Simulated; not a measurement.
## YSb: levels along high-symmetry lines

```
Y Sb
1.0
     0.00000    3.10579    3.10579
     3.10579    0.00000    3.10579
     3.10579    3.10579    0.00000
Y Sb
1 1
Direct
  0.50000 0.50000 0.50000
  0.00000 0.00000 0.00000
```

Atom numbers follow the list: Y1, Sb2.

Structure from Materials Project entry mp-215 (possibly hypothetical), not relaxed further.

Spin–orbit coupling is left out, though it moves levels of the heavy atoms by tenths of an eV or more.

Theory: DFT, PBE, all-electron LAPW, scalar-relativistic.

The runs use a Γ-centred 10×10×10 k mesh, Fermi–Dirac smearing of 0.05 eV, basis error target 0.25 meV/atom, no spin polarisation.

Points in fractions of the reciprocal vectors of this cell: Γ (0, 0, 0), X (0.5, 0, 0.5), U (0.625, 0.25, 0.625), K (0.375, 0.375, 0.75), L (0.5, 0.5, 0.5), W (0.5, 0.25, 0.75). The path joins them by straight lines in the order Γ–X–U–K–Γ–L–W–X; legs that retrace an earlier one aren't tabulated. Energies are in eV from the Fermi level.

Task: Is there a gap?

Result: none: bands cross the Fermi level, a metal.

Task: List the levels between -5 and 1.5 eV at the symmetry points.

Result: 
Γ: 0.64 (×3), 1.04 (×3)
X: -2.94, -0.81 (×2), -0.47
U: -2.72, -2.71, -1.39, 0.98
K: -2.72, -2.71, -1.39, 0.98
L: -4.21, -1.83 (×2)
W: -2.46 (×2), -2.28

The run behind this (2 atoms in its input) needed 23 s of wall time on one thread (processor not recorded). The program was a development build.
